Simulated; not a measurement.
## ScAl₃: ideal shear of a crystal plane

Method: DFT PBEsol, scalar-relativistic, plane waves, PAW. The runs took a 420 eV cutoff, a Γ-centred 12×12×4 mesh and Gaussian smearing (0.15 eV). No spin polarisation. Energies are free energies at this smearing, counted from the undisturbed cell; pressure is positive in compression.

The undisturbed cell (relaxed at this level; it needn't be the usual structure):

```
Sc Al
1.0
     0.00000   -4.07130    0.00000
     0.00000    0.00000   -4.07130
    12.21390    0.00000    0.00000
Sc Al
3 9
Direct
  0.00000 0.00000 0.24998
  0.00000 0.00000 0.58332
  0.00000 0.00000 0.91665
  0.00000 0.50000 0.08332
  0.00000 0.50000 0.41665
  0.00000 0.50000 0.74998
  0.50000 0.50000 0.24998
  0.50000 0.50000 0.58332
  0.50000 0.50000 0.91665
  0.50000 0.00000 0.08332
  0.50000 0.00000 0.41665
  0.50000 0.00000 0.74998
```

The cut lies on the cell's a–b face, a (1 0 0) plane (indices in the standard cell, whose axes needn't be the Cartesian ones shown) of area 16.58 Å², between layers 2.04 Å apart. Vector c is tilted by f times 1·a + 0·b (length 4.071 Å) with the atoms' Cartesian places fixed: one unrelaxed fault a cell. The traction is dγ/du, the slope of γ against the slip u in Å. Some rows repeat others by symmetry and weren't run.

```csv
f,γ (mJ/m²),traction (GPa)
0.0000,0,0.0
0.1000,320,16.1
0.2000,1332,33.4
0.3000,2946,43.5
0.4000,4589,33.0
0.5000,5315,0.0
0.6000,4589,-33.0
0.8000,1332,-33.4
```

**Question.** Read off the first barrier and the stress needed to climb it, and compare with Frenkel's sinusoid.

**Answer.** The first sampled maximum lies at f = 0.500, a slip of 2.04 Å, with γ ≈ 5315 mJ/m², which stands in for the unstable fault energy γ_us, and the steepest sampled slope before it is 43.5 GPa. A sinusoid γ = γ_us sin²(πu/λ) with its maximum there has λ = 4.07 Å and a largest slope πγ_us/λ = 41.0 GPa (1 mJ/m² per Å = 0.01 GPa).

**Question.** Is there a metastable fault on this line?

**Answer.** Apart from points where γ returns to about zero, no local minimum shows among the samples, so at this sampling the line offers no fault for a dislocation to split on; a fault can still lie off the line.

The cut is rigid; relaxing the faces lowers these energies and usually the stresses.

In a metal these slopes depend on the k mesh and the smearing.

Cost: 6 runs of about 17 core-minutes in all, on Arm Neoverse V1 (shared hosts).